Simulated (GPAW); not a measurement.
Crystal: Se.

```
Se
1.0
     4.36620    0.00000    0.00000
    -2.18310    3.78124    0.00000
     0.00000    0.00000    4.95360
Se
3
Direct
  0.77460 0.77460 0.00000
  0.00000 0.22540 0.66667
  0.22540 0.00000 0.33333
```

* Program: GPAW 26.7.0
* Task: relaxation of cell and atoms
* Functional: revTPSS
* Dispersion: D3(BJ)
* Potentials or basis: GPAW PAW data sets (gpaw-data 1.2.1)
* Cutoff: 600 eV
* Basis: pw
* k mesh: 5 × 5 × 4
* Occupations: fermi-dirac, width 0.05 eV
* Spin: no spin polarisation

At the start: pressure -1.2 GPa; volume 27.26 Å³/atom.

Problem. How do energy, volume and symmetry change on relaxing?

Solution. Over 12 steps the energy falls by 46.4 meV/atom and the volume is 23.20 Å³/atom (-14.9 %); space group P3_121 (No. 152, to 0.05 Å).

The path:
| step | energy change (eV) | largest force (eV/Å) | pressure (GPa) | volume (Å³) |
| --- | --- | --- | --- | --- |
| 1 | 0.0000 | 0.2487 | -1.21 | 81.78 |
| 2 | -0.0048 | 0.2183 | -1.29 | 81.54 |
| 3 | -0.0760 | 0.2311 | -1.71 | 75.20 |
| 4 | -0.0861 | 0.2696 | -1.08 | 72.81 |
| 5 | -0.0931 | 0.2246 | -0.45 | 71.72 |
| 6 | -0.1031 | 0.0618 | 0.69 | 70.67 |
| 7 | -0.1082 | 0.0698 | 1.16 | 70.66 |
| 8 | -0.1133 | 0.1475 | 1.29 | 70.74 |
| 9 | -0.1242 | 0.2291 | 1.20 | 70.63 |
| 10 | -0.1342 | 0.1932 | 0.70 | 70.13 |
| 11 | -0.1383 | 0.0901 | 0.27 | 69.69 |
| 12 | -0.1393 | 0.0135 | 0.03 | 69.59 |

Final structure:
```cif
data_structure
_symmetry_space_group_name_H-M 'P 1'
_symmetry_Int_Tables_number 1
_cell_length_a 3.9424
_cell_length_b 3.9424
_cell_length_c 5.1697
_cell_angle_alpha 90.000
_cell_angle_beta 90.000
_cell_angle_gamma 119.998
_cell_volume 69.59
loop_
_atom_site_label
_atom_site_type_symbol
_atom_site_fract_x
_atom_site_fract_y
_atom_site_fract_z
_atom_site_occupancy
Se1 Se 0.75011 0.75011 0.00000 1
Se2 Se 0.99999 0.24989 0.66666 1
Se3 Se 0.24989 0.99999 0.33334 1
```

Caveat: the real-space grid changes only in steps as the cell moves; the PAW data sets were made with another functional, which shifts forces and pressure a little; the volume moved by -15 % from the deposited cell, more than functionals usually miss.

Run time: the revTPSS+D3(BJ) cell relaxation behind this (3 atoms in its input) took 35 min on one thread of Arm Neoverse N1. The host was shared with other jobs.
